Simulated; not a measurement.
# TiPd (P4/mmm) in the unnamed code: a series of runs

One crystal, TiPd, is run at these levels: HSE06; tasks: single point, equation of state.

Program: the unnamed code. These are calculated values, not measurements. Logs are shortened: lines on timing, memory, paths and dates and some standing lists are left out, and cuts for length are marked.

**1. Starting point**

It takes space group P4/mmm (No. 123, tetragonal). The conventional cell has a = 2.815 Å, b = 2.815 Å, c = 3.866 Å, α = 90.00°, β = 90.00°, γ = 90.00°. Around Pd (site symmetry 4/mmm) lie 8 Ti at 2.77 Å and 4 Pd at 2.81 Å. Around Ti (site symmetry 4/mmm) lie 8 Pd at 2.77 Å and 4 Ti at 2.81 Å.

The cell comes from a database or a generator and needn't be the stable form of this composition.

**2. Single point, HSE06, 14.39 Å³/atom (volume scaled by 0.94)**

Contents of input:

```
crystal:
  lattice:
    - [2.7572498757, 0.0, 0.0]
    - [0.0, 2.7572498757, 0.0]
    - [0.0, 0.0, 3.7868489491]
  atoms:
    - { symbol: Pd, position: [0.5, 0.5, 0.5] }
    - { symbol: Ti, position: [0.0, 0.0, 0.0] }
hamiltonian:
  xc: hse06
  pseudopotentials: { kind: paw }
kpoints:
  mp_grid: { grid: [6, 6, 4] }
scf:
  occupations: { method: fermi_dirac, width: 0.05 }
output:
  forces: true
  stress: true
  eigenvalues: true
```

Potentials or basis: unnamed-code PAW.

What it wrote:

```text
Warning: output.stress: scf.convergence.dr2_threshold = 1e-7 eV (the SCF's general default) is looser than the 2e-10 eV advised for a printed stress (1e-10 eV for each atom of the cell: 2). What an SCF threshold leaves in a stress goes as its square root, and in the free energy as the threshold itself, and one threshold admits the most on a small cell: of the crystals measured, under no hybrid functional and no lock of the moments, on runs that ended without the residual-converged pass, on stresses that held no estimate of that error, the worst erred by over 100 MPa in a component at 1e-7 eV an atom and by under 5 at 1e-10. Set scf.convergence.dr2_threshold to 2e-10 eV or tighter. The threshold is an SCF's pass mark: one that does not reach it within its budget of iterations ends unconverged, or closes short of it on a stop that the run arms, and scf.convergence.dr2_threshold's page says what that costs each kind of run
Warning: output.stress: scf.exx.energy_threshold = 1e-6 eV is looser than the 2e-8 eV advised for a stress under a hybrid functional (1e-8 eV for each atom of the cell: 2). Every SCF of the exchange loop can meet its threshold on dr2 while the loop round them stops early: no threshold on dr2 bounds what that leaves in the stress. Set scf.exx.energy_threshold to 2e-8 eV or tighter. The threshold is the loop's pass mark: a loop that does not reach it within its budget of cycles ends unconverged, and scf.exx.energy_threshold's page has the law
GPUs: using 1 of 1 available (devices: 1).
Engine: dft, x86_64-unknown-linux-gnu
Pseudopotentials: kind: paw
Pseudopotential: Pd, paw, valence charge 18, recommended cutoff 420 eV (normal), Pd.paw
Pseudopotential: Ti, paw, valence charge 12, recommended cutoff 420 eV (normal), Ti.paw
Functional definition: HSE06
  parameter a = 0.25
  parameter omega = 0.11/bohr
  exchange = pbe_x - a*pbe_x_sr(omega) + a*exact_x_sr(omega)
  correlation = pbe_c
device memory: the entry about to start is reckoned to put 0.5 GiB on a device that reports 78.0 GiB free (of which the cap on the GPU budget leaves the run 18.0 GiB)
GPU FFT provider: cuFFT
GPU libraries: cuBLAS 13.8.2, cuFFT 12.4.0, cuSOLVER 12.3.4
Crystal: 2 atoms, lattice volume = 28.789 Å³
Basis set: ecut = 420 eV, 561 PW (Γ), exchange–correlation on 40×40×54 points (8 copies of the dense FFT grid, shifted against one another)
Bands: 19, of which v1, the nominal top of the filled ones, is band 15 counted from 1 (14 counted from 0)
Symmetry: 16 space group operations
Space group: P4/mmm (ITA 123), of the structure as read, at distance tolerance 3.1e-5 Å
k-points: 30 of 144
Non-local potential: Pd, projectors of the file, l = 0: 2, l = 1: 2, l = 2: 2, l = 3: 1
Non-local potential: Ti, projectors of the file, l = 0: 3, l = 1: 2, l = 2: 3, l = 3: 1
PAW form: soft (Blöchl's): semilocal exchange-correlation on the pseudo side does not see the compensation charge
PAW frozen core: Pd, regenerated for the run's functional, and the local potential with it (the file was generated under x = pbe(κ = 0.804, μ = 0.2195149727645171), c = pbe(β = 0.06672455060314922))
PAW frozen core: Ti, regenerated for the run's functional, and the local potential with it (the file was generated under x = pbe(κ = 0.804, μ = 0.2195149727645171), c = pbe(β = 0.06672455060314922))
PAW one-centre angular grid: Pd, 590 points (default); XC on 64 Gauss nodes
PAW one-centre angular grid: Ti, 590 points (default); XC on 64 Gauss nodes
Initial density: superposition of atomic densities (neutral atoms: chi_scale 0, normalization atom), corrected by the library's trained network
Initial wavefunctions: pseudopotential atomic-orbital guess
GPU buffer pool allocated for 10800 grid points (all kernels)
GPU transforms: local potential and band sums: pruned to the plane-wave sphere, on 20×20×25
Functional: x = pbe(κ = 0.804, μ = 0.2195149727645171), c = pbe(β = 0.06672455060314922), warm-up for x = pbe(κ = 0.804, μ = 0.2195149727645171) + 0.25 (exact − pbe) at short range (hse, ω = 0.20786987370883472 Å⁻¹), c = pbe(β = 0.06672455060314922); HSE06 as pw.x's `hse` composes it (authors' and Libxc's form: `xc: wpbeh`)
SCF iter   1: F=—  HF=-9473.453650 eV  |F-HF|=—  |Δ(HF+E_count)|=         —  Δρ=7.22e-3  dr2=6.97e-3  ethr=1.77e-3  ⟨swp⟩=5.5  Hψ=2159  notcnv=0
preconditioner: auto → none  [metal: Δε(μ)=0.018 eV  Ē_g=5.314 eV  σ=0.050 eV  W_gap=0.09  n_scr=6 (ndim 8)  ℏωp=25.9 eV  f_vac=0.000  D(μ)=1.68/eV (n_scr^D=18)  sad-step TF]
SCF iter   2: F=—  HF=-9473.452583 eV  |F-HF|=—  |Δ(HF+E_count)|=   1.07e-3  Δρ=3.73e-3  dr2=2.06e-3  ethr=2.32e-5  ⟨swp⟩=3.3  Hψ=1209  notcnv=0
iter 3 solved again at ethr=1.50e-7 eV; its pass at ethr=6.87e-6 eV (dr2=4.50e-5 eV) is discarded
SCF iter   3: F=—  HF=-9473.452155 eV  |F-HF|=—  |Δ(HF+E_count)|=   4.27e-4  Δρ=5.05e-4  dr2=4.32e-5  ethr=1.50e-7  ⟨swp⟩=3.9  Hψ=2419  notcnv=0  defer=1
SCF iter   4: F=—  HF=-9473.452151 eV  |F-HF|=—  |Δ(HF+E_count)|=   4.52e-6  Δρ=2.53e-4  dr2=1.76e-5  ethr=1.44e-7  ⟨swp⟩=3.8  Hψ=1426  notcnv=0
SCF iter   5: F=—  HF=-9473.452147 eV  |F-HF|=—  |Δ(HF+E_count)|=   3.60e-6  Δρ=2.10e-5  dr2=4.84e-8  ethr=5.86e-8  ⟨swp⟩=2.0  Hψ=2257  notcnv=0
SCF iter   6: F=—  HF=-9473.452147 eV  |F-HF|=—  |Δ(HF+E_count)|=   9.26e-9  Δρ=4.29e-6  dr2=3.28e-9  ethr=1.61e-10  ⟨swp⟩=3.9  Hψ=1328  notcnv=0
SCF iter   7: F=-9473.452147 eV  HF=-9473.452147 eV  |F-HF|=1.64e-11  |Δ(HF+E_count)|=  6.13e-10  Δρ=7.25e-7  dr2=6.31e-11  ethr=1.09e-11  ⟨swp⟩=4.0  Hψ=1223  notcnv=0
SCF 1 converged in 7 iterations: F = -9473.452147 eV  dr2 = 6.31e-11
device memory: the entry about to start is reckoned to put 1.1 GiB on a device that reports 78.5 GiB free (of which the cap on the GPU budget leaves the run 18.0 GiB)
GPU FFT provider: cuFFT
GPU libraries: cuBLAS 13.8.2, cuFFT 12.4.0, cuSOLVER 12.3.4
Initial density: handed on by an earlier stage of this run
Initial wavefunctions: those handed on with the density
GPU buffer pool allocated for 10800 grid points (all kernels)
GPU transforms: local potential and band sums: pruned to the plane-wave sphere, on 20×20×25
Functional: x = pbe(κ = 0.804, μ = 0.2195149727645171) + 0.25 (exact − pbe) at short range (hse, ω = 0.20786987370883472 Å⁻¹), c = pbe(β = 0.06672455060314922); HSE06 as pw.x's `hse` composes it (authors' and Libxc's form: `xc: wpbeh`)
Exchange kernel: α = 0.2500, screened, ω = 0.2079 Å⁻¹, Wigner–Seitz truncation, v(0) = 1034.6852 eV·Å³, q-mesh 6×6×4, nearest image of the exchange supercell L = 15.15 Å, pair-density grid 15×15×18, without the augmentation charges, whose exchange is taken in its separable form by FFT convolution over the k-point mesh (sized by the pseudopotential files, 20×20×27 at the most), smooth part of the exact exchange by density-matrix convolution in up to 2.03 GiB of GPU memory as planned if the GPU has room (build and FFT work areas not counted)
Frozen-core exchange: fock
iter 1 solved again at ethr=2.63e-3 eV; its pass at ethr=1.00e-1 eV (dr2=7.90e-1 eV) is discarded
SCF iter   1: F=—  HF=-9475.407567 eV  |F-HF|=—  |Δ(HF+E_count)|=         —  Δρ=4.35e-2  dr2=1.08e0  ethr=2.63e-3  ⟨swp⟩=3.9  Hψ=2473  notcnv=0
eigensolver tolerance schedule calibrated: the retry pair's looser diagonalisation under-reported the residual by θ = 0.20 (0.12/decade); ethr = c·dr2/N_el runs at the constant in force after the calibration composes with the one it found (an armed cap, an earlier calibration), c = 6.5e-2
preconditioner: auto → none  [metal: Δε(μ)=0.108 eV  Ē_g=7.131 eV  σ=0.050 eV  W_gap=0.42  n_scr=6 (ndim 8)  ℏωp=25.9 eV  f_vac=0.000  D(μ)=0.74/eV (n_scr^D=2)]
[... 5 lines left out ...]
SCF iter   7: F=—  HF=-9475.235367 eV  |F-HF|=—  |Δ(HF+E_count)|=   1.54e-3  Δρ=1.26e-3  dr2=7.53e-4  ethr=5.19e-8  ⟨swp⟩=4.9  Hψ=1761  notcnv=0
SCF iter   8: F=—  HF=-9475.235454 eV  |F-HF|=—  |Δ(HF+E_count)|=   8.69e-5  Δρ=5.55e-4  dr2=1.44e-4  ethr=5.19e-8  ⟨swp⟩=4.4  Hψ=1591  notcnv=0
SCF iter   9: F=-9475.235470 eV  HF=-9475.235484 eV  |F-HF|=1.42e-5  |Δ(HF+E_count)|=   3.00e-5  Δρ=1.82e-4  dr2=1.81e-5  ethr=5.19e-8  ⟨swp⟩=4.6  Hψ=1628  notcnv=0
SCF 2 stopped early in 9 iterations: F = -9475.235470 eV  dr2 = 1.81e-5
hybrid outer 1: dexx = +2.319e-2 eV, tail = 1.05e-4 eV
GPU FFT provider: cuFFT
GPU libraries: cuBLAS 13.8.2, cuFFT 12.4.0, cuSOLVER 12.3.4
GPU buffer pool allocated for 10800 grid points (all kernels)
GPU transforms: local potential and band sums: pruned to the plane-wave sphere, on 20×20×25
Exchange kernel: α = 0.2500, screened, ω = 0.2079 Å⁻¹, Wigner–Seitz truncation, v(0) = 1034.6852 eV·Å³, q-mesh 6×6×4, nearest image of the exchange supercell L = 15.15 Å, pair-density grid 15×15×18, without the augmentation charges, whose exchange is taken in its separable form by FFT convolution over the k-point mesh (sized by the pseudopotential files, 20×20×27 at the most), smooth part of the exact exchange by density-matrix convolution in up to 2.03 GiB of GPU memory as planned if the GPU has room (build and FFT work areas not counted)
Frozen-core exchange: fock
SCF iter   1: F=—  HF=-9475.235085 eV  |F-HF|=—  |Δ(HF+E_count)|=         —  Δρ=1.60e-4  dr2=3.49e-6  ethr=1.75e-6  ⟨swp⟩=3.3  Hψ=1356  notcnv=0
preconditioner: auto → none  [insulator: Δε(μ)=0.111 eV  Ē_g=6.507 eV  σ=0.050 eV  W_gap=0.50  n_scr=6 (ndim 8)  ℏωp=25.9 eV  f_vac=0.000  D(μ)=1.29/eV (n_scr^D=14)]
SCF iter   2: F=—  HF=-9475.235087 eV  |F-HF|=—  |Δ(HF+E_count)|=   2.59e-6  Δρ=1.30e-4  dr2=5.23e-6  ethr=1.07e-8  ⟨swp⟩=4.1  Hψ=1490  notcnv=0
SCF iter   3: F=—  HF=-9475.235087 eV  |F-HF|=—  |Δ(HF+E_count)|=   1.57e-7  Δρ=7.44e-5  dr2=1.98e-6  ethr=1.07e-8  ⟨swp⟩=3.8  Hψ=1265  notcnv=0
SCF iter   4: F=—  HF=-9475.235087 eV  |F-HF|=—  |Δ(HF+E_count)|=   3.13e-7  Δρ=3.98e-5  dr2=4.94e-7  ethr=6.31e-9  ⟨swp⟩=2.5  Hψ=1054  notcnv=0
SCF iter   5: F=—  HF=-9475.235087 eV  |F-HF|=—  |Δ(HF+E_count)|=   7.75e-8  Δρ=1.11e-5  dr2=2.27e-8  ethr=1.61e-9  ⟨swp⟩=3.3  Hψ=1116  notcnv=0
SCF iter   6: F=—  HF=-9475.235087 eV  |F-HF|=—  |Δ(HF+E_count)|=   3.72e-9  Δρ=5.75e-6  dr2=1.57e-8  ethr=7.12e-11  ⟨swp⟩=4.2  Hψ=1690  notcnv=0
SCF iter   7: F=-9475.235087 eV  HF=-9475.235087 eV  |F-HF|=2.73e-10  |Δ(HF+E_count)|=   2.72e-9  Δρ=1.12e-6  dr2=3.12e-10  ethr=5.16e-11  ⟨swp⟩=3.5  Hψ=1113  notcnv=0
SCF 3 converged in 7 iterations: F = -9475.235087 eV  dr2 = 3.12e-10
  Residual-converged pass: ⟨swp⟩=3.0  Hψ=1113  notcnv=0  max |occ|·‖R‖ = 2.4e-6 eV (tolerance 2.4e-6 eV)  dr2=3.40e-10  dr2_onsite=1.54e-11  max |Δocc| = 7.5e-12
hybrid outer 2: dexx = +3.840e-6 eV, tail = 5.58e-8 eV, Δε = 7.87e-3 eV (about 2.19e-4 eV left of the loop's levels)
hybrid SCF converged: 2 outer / 16 inner (+7 warm-up), last move |dexx| = 3.84e-6 eV, tail = 5.58e-8 eV
Stability not checked: this state was not tested for a lower state beside it, because the functional holds exact exchange (a hybrid, or Hartree-Fock), whose exchange loop this test does not read (fock_operator; see scf.lower_state_search)
Free energy (F): -9475.235087 eV
Frozen-core exchange: fock
Harris-Foulkes:  -9475.235087 eV  (|F-HF|=2.73e-10)
Internal energy: -9475.224006 eV  (E = F + TS)
E sigma→0 (E₀):  -9475.229547 eV
Entropy (-TS):   -0.011081 eV (-5.540 meV/atom)
Fermi energy:    19.055453 eV
--- Per-component energies (eV) ---
  E_band       = -337.628336
  E_kinetic    = 791.255875
  E_local      = -2546.990530  (includes V_loc(G=0)·N_el)
  E_nonlocal   = 219.515513
  E_hartree    = 1053.137715
  E_xc         = -216.440302
  E_vxc        = -269.005568  (∫ρ·V_xc dr)
  E_exx        = -110.182912  (= α·E_x^exact, valence–valence)
  E_paw        = -4740.535501  (= ΣΔE_a)
  E_vpaw       = -418.313491  (= ΣTr[D̂ρ^β])
  E_aug_tail   = 0.000356  (compensation charges beyond the density's cutoff)
  E_ewald      = -3924.256344
  E_core_change = -0.727877  (= ΣΔE_core)
  E_smearing   = -0.011081  (= −TS)
  E_closure    = 0.000000  (closes the sum)
  Σ components = -9475.235087   (vs F -9475.235087, Δ=0.00e0)
--- Forces (eV/Å), atoms counted from 1 ---
  atom   1  Pd     0.00000000    -0.00000000     0.00000000
  atom   2  Ti    -0.00000000    -0.00000000     0.00000000
  max |Σ_I F_I| component: 6.31e-30 eV/Å
--- Stress (GPa, compression-positive) ---
        9.470329       0.000000       0.000000
        0.000000       9.470329       0.000000
        0.000000       0.000000      13.445124
  P = ⅓ Tr σ = 10.7953 GPa (107.953 kbar)
--- Band table (eV; the first three rows and the last of 30) ---
  k-point 0: bands = ["-71.0460", "-42.9506", "-35.4196", "-35.2542", "-35.2542", "-17.5941", "-17.2230", "-17.2230", "10.3048", "12.1919", "12.3652", "15.0693", "15.0693", "16.1625", "18.3811", "20.1308", "22.5421", "22.5977", "22.5977"]
  k-point 1: bands = ["-71.0459", "-42.9524", "-35.4150", "-35.2539", "-35.2539", "-17.6261", "-17.2248", "-17.2248", "11.1366", "12.5378", "12.6010", "15.2210", "15.2210", "16.1996", "17.9986", "18.3776", "21.4210", "21.9291", "21.9291"]
  k-point 2: bands = ["-71.0459", "-42.9543", "-35.4109", "-35.2535", "-35.2535", "-17.6582", "-17.2270", "-17.2270", "12.1426", "12.7311", "13.8098", "15.3917", "15.3917", "15.5896", "16.2373", "17.6062", "20.8058", "21.3245", "21.3245"]
  k-point 29: bands = ["-71.0048", "-42.7905", "-35.4861", "-35.4861", "-35.3745", "-17.7655", "-17.7655", "-17.4897", "12.4024", "13.5049", "13.5049", "15.7014", "16.0317", "17.5797", "17.5797", "17.7531", "22.0432", "23.9517", "28.8118"]
```

Run time: 10 s. Hardware: 1 × NVIDIA H100 80GB HBM3 with 2 threads of AMD EPYC 7R13 (Zen 3), shared host; peak memory 2 GiB.

Results:

```yaml
Free_energy: -9475.2351 eV
Pressure: 10.8 GPa
Band_gap_on_the_k_mesh: none (metal or under the smearing width)
```

Caveat: the k mesh is coarse (spacing up to 0.41 Å⁻¹), so the values aren't converged, least of all with exact exchange; the PAW data sets come from PBE, with cores solved anew for the run's functional, which leaves a small shift of forces and pressure; the thresholds are loose for stress.

**3. Single point, HSE06, 14.70 Å³/atom (volume scaled by 0.96)**

Changes to input since step 2:

```diff
@@ -2,5 +2,5 @@
   lattice:
-    - [2.7572498757, 0.0, 0.0]
-    - [0.0, 2.7572498757, 0.0]
-    - [0.0, 0.0, 3.7868489491]
+    - [2.7766677681, 0.0, 0.0]
+    - [0.0, 2.7766677681, 0.0]
+    - [0.0, 0.0, 3.8135177781]
   atoms:
```

Potentials or basis: unnamed-code PAW.

Wall time 12 s (1 × NVIDIA H100 80GB HBM3 with 2 threads of AMD EPYC 7R13 (Zen 3), shared host); peak memory 2 GiB.

The run converged. Its results:

```
Free energy            : -9475.2678 eV
Pressure               : 6.4 GPa
Band gap on the k mesh : none (metal or under the smearing width)
```

Caveat: the k mesh is coarse (spacing up to 0.41 Å⁻¹), so the values aren't converged, least of all with exact exchange; the PAW data sets come from PBE, with cores solved anew for the run's functional, which leaves a small shift of forces and pressure; the thresholds are loose for stress.

**4. Single point, HSE06, 15.01 Å³/atom (volume scaled by 0.98)**

Changes to input since step 3:

```diff
@@ -2,5 +2,5 @@
   lattice:
-    - [2.7766677681, 0.0, 0.0]
-    - [0.0, 2.7766677681, 0.0]
-    - [0.0, 0.0, 3.8135177781]
+    - [2.7958178061, 0.0, 0.0]
+    - [0.0, 2.7958178061, 0.0]
+    - [0.0, 0.0, 3.8398187318]
   atoms:
@@ -19 +19,5 @@
   eigenvalues: true
+  write_density: true
+  write_potential: true
+  elf: true
+  volumetric_format: npy
```

Run time: 11 s. Hardware: 1 × NVIDIA H100 80GB HBM3 with 2 threads of AMD EPYC 7R13 (Zen 3), shared host; peak memory 2 GiB.

It converged, with:

```yaml
Free_energy: -9475.2845 eV
Pressure: 2.5 GPa
Band_gap_on_the_k_mesh: none (metal or under the smearing width)
```

Caveat: the k mesh is coarse (spacing up to 0.41 Å⁻¹), so the values aren't converged, least of all with exact exchange; the PAW data sets come from PBE, with cores solved anew for the run's functional, which leaves a small shift of forces and pressure; the thresholds are loose for stress.

**5. Single point, HSE06, 15.31 Å³/atom**

Contents of input:

```
crystal:
  lattice:
    - [2.81470904, 0.0, 0.0]
    - [0.0, 2.81470904, 0.0]
    - [0.0, 0.0, 3.86576424]
  atoms:
    - { symbol: Pd, position: [0.5, 0.5, 0.5] }
    - { symbol: Ti, position: [0.0, 0.0, 0.0] }
hamiltonian:
  xc: hse06
  pseudopotentials: { kind: paw }
kpoints:
  mp_grid: { grid: [6, 6, 4] }
scf:
  occupations: { method: fermi_dirac, width: 0.05 }
output:
  forces: true
  stress: true
  eigenvalues: true
```

Wall time 11 s (1 × NVIDIA H100 80GB HBM3 with 2 threads of AMD EPYC 7R13 (Zen 3), shared host); peak memory 2 GiB.

The run converged. Its results:

- Free energy: -9475.2872 eV
- Pressure: -1.0 GPa
- Band gap on the k mesh: none (metal or under the smearing width)

Caveat: the k mesh is coarse (spacing up to 0.41 Å⁻¹), so the values aren't converged, least of all with exact exchange; the PAW data sets come from PBE, with cores solved anew for the run's functional, which leaves a small shift of forces and pressure; the thresholds are loose for stress.

**6. Single point, HSE06, 15.62 Å³/atom (volume scaled by 1.02)**

Changes to input since step 5:

```diff
@@ -2,5 +2,5 @@
   lattice:
-    - [2.81470904, 0.0, 0.0]
-    - [0.0, 2.81470904, 0.0]
-    - [0.0, 0.0, 3.86576424]
+    - [2.8333500405, 0.0, 0.0]
+    - [0.0, 2.8333500405, 0.0]
+    - [0.0, 0.0, 3.8913660738]
   atoms:
@@ -19 +19,5 @@
   eigenvalues: true
+  write_density: true
+  write_potential: true
+  elf: true
+  volumetric_format: npy
```

Potentials or basis: unnamed-code PAW.

Wall time 10 s (1 × NVIDIA H100 80GB HBM3 with 2 threads of AMD EPYC 7R13 (Zen 3), shared host); peak memory 2 GiB.

Results (log left out):

```yaml
Free_energy: -9475.2773 eV
Pressure: -4.1 GPa
Band_gap_on_the_k_mesh: none (metal or under the smearing width)
```

Caveat: the k mesh is coarse (spacing up to 0.40 Å⁻¹), so the values aren't converged, least of all with exact exchange; the PAW data sets come from PBE, with cores solved anew for the run's functional, which leaves a small shift of forces and pressure; the thresholds are loose for stress.

**7. Single point, HSE06, 15.93 Å³/atom (volume scaled by 1.04)**

Changes to input since step 6:

```diff
@@ -2,5 +2,5 @@
   lattice:
-    - [2.8333500405, 0.0, 0.0]
-    - [0.0, 2.8333500405, 0.0]
-    - [0.0, 0.0, 3.8913660738]
+    - [2.8517489329, 0.0, 0.0]
+    - [0.0, 2.8517489329, 0.0]
+    - [0.0, 0.0, 3.9166353927]
   atoms:
```

Run time: 11 s. Hardware: 1 × NVIDIA H100 80GB HBM3 with 2 threads of AMD EPYC 7R13 (Zen 3), shared host; peak memory 2.1 GiB.

Results (log left out):

| Item | Value |
| --- | --- |
| Free energy | -9475.2561 eV |
| Pressure | -6.9 GPa |
| Band gap on the k mesh | none (metal or under the smearing width) |

Caveat: the k mesh is coarse (spacing up to 0.40 Å⁻¹), so the values aren't converged, least of all with exact exchange; the PAW data sets come from PBE, with cores solved anew for the run's functional, which leaves a small shift of forces and pressure; the thresholds are loose for stress.

**8. Single point, HSE06, 16.23 Å³/atom (volume scaled by 1.06)**

Changes to input since step 7:

```diff
@@ -2,5 +2,5 @@
   lattice:
-    - [2.8517489329, 0.0, 0.0]
-    - [0.0, 2.8517489329, 0.0]
-    - [0.0, 0.0, 3.9166353927]
+    - [2.8699134286, 0.0, 0.0]
+    - [0.0, 2.8699134286, 0.0]
+    - [0.0, 0.0, 3.9415827876]
   atoms:
```

Wall time 11 s (1 × NVIDIA H100 80GB HBM3 with 2 threads of AMD EPYC 7R13 (Zen 3), shared host); peak memory 2.2 GiB.

Results (log left out):

| Quantity | Value |
| --- | --- |
| Free energy | -9475.2247 eV |
| Pressure | -9.4 GPa |
| Band gap on the k mesh | none (metal or under the smearing width) |

Caveat: the k mesh is coarse (spacing up to 0.40 Å⁻¹), so the values aren't converged, least of all with exact exchange; the PAW data sets come from PBE, with cores solved anew for the run's functional, which leaves a small shift of forces and pressure; the thresholds are loose for stress.

**9. Equation of state, HSE06**

Potentials or basis: unnamed-code PAW.

No new run: the results of the series are fitted here.

What came out:

| Quantity | Value |
| --- | --- |
| Equilibrium volume | 15.22 Å³/atom |
| Bulk modulus at fixed shape and positions | 170 GPa |
| Pressure derivative of the bulk modulus | 4.6 |

Energy against volume, from the lowest point:
```csv
volume (Å³/atom),energy (meV/atom)
14.395,26.06
14.701,9.70
15.007,1.33
15.313,0.00
15.620,4.94
15.926,15.56
16.232,31.25
```

Caveat: the k mesh is coarse (spacing up to 0.41 Å⁻¹), so the values aren't converged, least of all with exact exchange; the cell was scaled at fixed shape and fractional positions, which overstates the stiffness of a crystal with free parameters, most of all of layers and chains; the PAW data sets were made with another functional, which shifts forces and pressure a little.
